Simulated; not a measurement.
Ba₂TaBiO₆ (C2/m): zone-centre phonons and dielectric response

Perturbation theory with PBEsol on the PBEsol cell, ground state and force constants on a 4×4×4 mesh. The values are computed, spin-unpolarised, and not measurements.

Space group C2/m (No. 12), monoclinic; conventional cell a = 10.388 Å, b = 6.009 Å, c = 6.086 Å, β = 125.2°, 15.52 Å³ an atom. Around Ba lie 12 O at 2.65–3.45 Å; around Ta lie 6 O at 1.99 Å; around Bi lie 6 O at 2.34 Å; around O lie 1 Ta at 1.99 Å and 1 Bi at 2.34 Å and 4 Ba at 2.75–3.33 Å; around O lie 1 Ta at 1.99 Å and 1 Bi at 2.34 Å and 4 Ba at 2.65–3.45 Å.

```
CELL_PARAMETERS angstrom
5.19386 -3.00442 -0.00507
5.19386 3.00442 -0.00507
-3.50384 0.00000 4.97617
ATOMIC_POSITIONS crystal
Ba 0.24857 0.24857 0.24187
Ba 0.75143 0.75143 0.75813
Ta 0.50000 0.50000 0.00000
Bi 0.00000 0.00000 0.50000
O 0.69290 0.22685 0.18687
O 0.30710 0.77315 0.81313
O 0.22685 0.69290 0.18687
O 0.27153 0.27153 0.69911
O 0.77315 0.30710 0.81313
O 0.72847 0.72847 0.30089
```

Optical modes without the longitudinal term:

| ω (cm⁻¹) | degeneracy | IR intensity, summed over the level ((D/Å)²/amu) |
| --- | --- | --- |
| 62 | 1 | 0.00 |
| 72 | 1 | 0.00 |
| 80 | 1 | 24.91 |
| 99 | 1 | 0.00 |
| 101 | 1 | 25.43 |
| 103 | 1 | 9.10 |
| 108 | 1 | 0.00 |
| 110 | 1 | 28.78 |
| 110 | 1 | 0.00 |
| 116 | 1 | 19.91 |
| 130 | 1 | 37.64 |
| 169 | 1 | 2.93 |
| 176 | 1 | 6.56 |
| 203 | 1 | 0.00 |
| 223 | 1 | 29.48 |
| 228 | 1 | 21.02 |
| 235 | 1 | 23.82 |
| 249 | 1 | 24.93 |
| 342 | 1 | 0.00 |
| 349 | 1 | 0.00 |
| 370 | 1 | 0.00 |
| 392 | 1 | 50.38 |
| 399 | 1 | 39.11 |
| 416 | 1 | 37.76 |
| 542 | 1 | 0.00 |
| 544 | 1 | 0.00 |
| 759 | 1 | 0.00 |

The zone-centre optical frequencies run from 62 to 759 cm⁻¹, none imaginary (the rest of the zone wasn't tested). The long-range field leaves the highest mode where it is. The program warns that the force constants, and all that is formed from them, aren't settled on this k mesh. Of the real levels 15 are infrared active, the strongest at 392 cm⁻¹.

The clamped-ion dielectric constant comes out as a tensor with principal values 5.64, 5.67, 5.74. With the ions relaxed, ε⁰ is a tensor with principal values 62, 85, 93. Born charges, averaged over directions: Ba +2.76, Ta +7.86, Bi +5.37, O -3.14 to -3.12 e. The program notes that the ground state's band table doesn't vouch for all the bands that the response reads.

For comparison, on the r2SCAN cell the mean ε∞ is 5.14 with r2SCAN (ground state on 4×4×4; least gap 2.84 eV), 5.55 with PBE (ground state on 4×4×4; least gap 2.52 eV).

Spin-orbit coupling is left out; in compounds of Pb, Bi, Tl or Hg it can lower a gap by up to about 1 eV, split its edges or invert the bands.

Time and hardware: 8 timed runs behind this took 18 s to 2.3 min of wall time each (median 75 s), on 2 threads of AMD EPYC 7R13 (Zen 3), plus one NVIDIA H100 GPU for 3 of the runs. Of these: PBE band structure (10 atoms), 18 s on 2 threads; r2SCAN single point (10 atoms), 27 s on 2 threads; PBEsol phonon run, 69 s on one NVIDIA H100 GPU, with 2 threads; PBE relaxation (10 atoms), 81 s on 2 threads; PBEsol relaxation (10 atoms), 93 s on 2 threads; r2SCAN relaxation (10 atoms), 2.3 min on 2 threads. Launch command of the longest: `dft run input.yaml --threads 2 --pin off --max-ram 18432MiB --backend cpu --events-out ev --progress --plain --runs-dir out`. Each time covers all that its run computed. The hosts were shared with other jobs. The program was a development build.
